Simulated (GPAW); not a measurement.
Here is a GPAW 26.7.0 calculation.

File run.py:

```python
from ase.dft.bandgap import bandgap
from ase.io import read, write
from ase.units import GPa
from gpaw import GPAW, PW

atoms = read('POSCAR')

calc = GPAW(mode=PW(800),
            xc='PBE',
            kpts={'size': (10, 10, 10), 'gamma': True},
            occupations={'name': 'methfessel-paxton', 'order': 0, 'width': 0.017},
            nbands=19,
            convergence={'density': 1e-05, 'energy': 1e-05},
            maxiter=150,
            txt='gpaw.txt')
atoms.calc = calc
energy = atoms.get_potential_energy()
forces = atoms.get_forces()
stress = atoms.get_stress()
calc.write('gs.gpw')
write('result.traj', atoms)
print(f'Energy: {energy:.6f} eV')
print('Forces (eV/A):')
print(forces.round(4))
print('Stress (GPa):', (stress / GPa).round(3))
print('Fermi level:', round(calc.get_fermi_level(), 4), 'eV')
print(f'Gap: {bandgap(calc)[0]:.4f} eV, direct: {bandgap(calc, direct=True)[0]:.4f} eV')
```

POSCAR

```
NbC
1.0
    0.0000000000      2.2345500000      2.2345500000
    2.2345500000      0.0000000000      2.2345500000
    2.2345500000      2.2345500000      0.0000000000
Nb C
1 1
Direct
    0.0000000000      0.0000000000      0.0000000000
    0.5000000000      0.5000000000      0.5000000000
```

Potentials or basis: GPAW PAW data sets (gpaw-data 1.2.1), pw.

Launch:

```console
$ OMP_NUM_THREADS=1 python run.py
```

(1) Estimate the pressure.

(2) What does it give for the band gap on the k mesh?

## Answers

(1) 1.6 GPa.

(2) none (metal or under the smearing width).

The PBE single point behind this (2 atoms in its input) needed 22 s of wall time on one thread of Arm Neoverse V1. The host was shared with other jobs, which can slow a run.
